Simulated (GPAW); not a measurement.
Runs of GPAW 26.7.0 on MgB2. Symmetry: P6/mmm, No. 191, hexagonal system. The conventional cell has a = 3.085 Å, b = 3.085 Å, c = 3.523 Å, α = 90.00°, β = 90.00°, γ = 120.00°. Mg (site symmetry 6/mmm) is surrounded by 12 B at 2.51 Å. B (site symmetry -6m2) is surrounded by 3 B at 1.78 Å. 

```csv
task,level,potentials or basis,cell,k mesh,cutoff (eV),optimizer,fmax,max steps,data set,band path,mesh quality,gap on the mesh (eV),pressure (GPa),V0 of scaled cells (Å³/atom),relaxed volume (Å³/atom),B0 (GPa)
equation of state,LDA,"PAW data sets generated in the run's folder for this functional, pw",as given,7 × 7 × 5,800,-,-,-,-,-,not flagged,-,-,9.20,-,165
relaxation of cell and atoms,SOGGA,"PAW data sets generated in the run's folder for this functional, pw",relaxed,7 × 7 × 5,800,BFGS,0.02 eV/Å,40,-,-,not flagged,none,-0.1,-,(a),-
relaxation of cell and atoms,PBEsol+D3(BJ)+ATM,"PAW data sets generated in the run's folder for this functional, pw",relaxed,7 × 7 × 6,800,BFGS,0.02 eV/Å,60,-,-,not flagged,none,-0.1,-,(d),-
equation of state,PBE,"GPAW PAW data sets (gpaw-data 1.2.1), other valence, pw",as given,7 × 7 × 5,800,-,-,-,Mg 2,-,not flagged,-,-,9.64,-,154
relaxation of cell and atoms,RPBE,"the program's PAW data sets (release 1.2.1) made for this functional, pw",relaxed,10 × 10 × 8,800,BFGS,0.01 eV/Å,60,-,-,not flagged,none,-0.1,-,9.83,-
band structure,AM05,"PAW data sets generated in the run's folder for this functional, pw",as given,7 × 7 × 5,800,-,-,-,-,"GMKGALHA,LM,KH",not flagged,-,-3.6,-,-,-
relaxation of cell and atoms,LDA,"the program's PAW data sets (release 1.2.1) made for this functional, pw",relaxed,10 × 10 × 8,800,BFGS,0.02 eV/Å,40,-,-,not flagged,none,-0.3,-,9.19,-
relaxation of cell and atoms,PBE+D4,"GPAW PAW data sets (gpaw-data 1.2.1), pw",relaxed,10 × 10 × 8,800,BFGS,0.05 eV/Å,40,-,-,not flagged,none,-0.3,-,(c),-
relaxation of cell and atoms,BLYP,"PAW data sets generated in the run's folder for this functional, pw",relaxed,10 × 10 × 8,800,FIRE,0.02 eV/Å,60,-,-,not flagged,none,-0.1,-,9.74,-
equation of state,PBE,"GPAW PAW data sets (gpaw-data 1.2.1), pw",as given,10 × 10 × 8,800,-,-,-,-,-,not flagged,-,-,9.62,-,(b)
one-shot levels on a semilocal density,LDA,"the program's PAW data sets (release 1.2.1) made for this functional, pw",as given,6 × 6 × 5,600,-,-,-,-,-,coarse,none,-7.5,-,-,-
relaxation of cell and atoms,OLYP,"PAW data sets generated in the run's folder for this functional, pw",relaxed,7 × 7 × 5,800,FIRE,0.05 eV/Å,100,-,-,not flagged,none,-0.4,-,9.68,-
```

Alike in all rows: no spin polarisation; smearing fermi-dirac 0.05 eV.

Task: Estimate the missing entries.

Result: (a) 9.45; (b) 153; (c) 9.35; (d) 9.28.

Caveats: some runs use coarse meshes; the real-space grid changes only in steps as the cell moves (some runs); the cell was scaled at fixed shape and fractional positions, which overstates the stiffness of a crystal with free parameters, most of all of layers and chains (some runs); pairwise dispersion overbinds metals, which lowers pressure and volume (some runs); the cutoff is short for stress and forces, so pressures can be off by a GPa or more (some runs); one-shot exact exchange on a metal's smeared states is rough (some runs).

A k mesh can miss the band edges.

A gap of «none» marks a metal or a gap under the smearing width.

Not every run made on this cell is shown here.

Cost: 12 timed runs behind this (inputs of 3 atoms) took 31 s to 17 min of wall time each (median 91 s), on one thread of various AMD EPYC, Arm Neoverse and Intel Xeon processors. Among them: OLYP cell relaxation, 31 s; SOGGA cell relaxation, 54 s; PBE equation of state (2 runs), 49 to 75 s each; LDA cell relaxation, 1.8 min; RPBE cell relaxation, 2.1 min; BLYP cell relaxation, 4 min. This isn't a like-for-like benchmark. The hosts were shared with other jobs, which can slow a run.
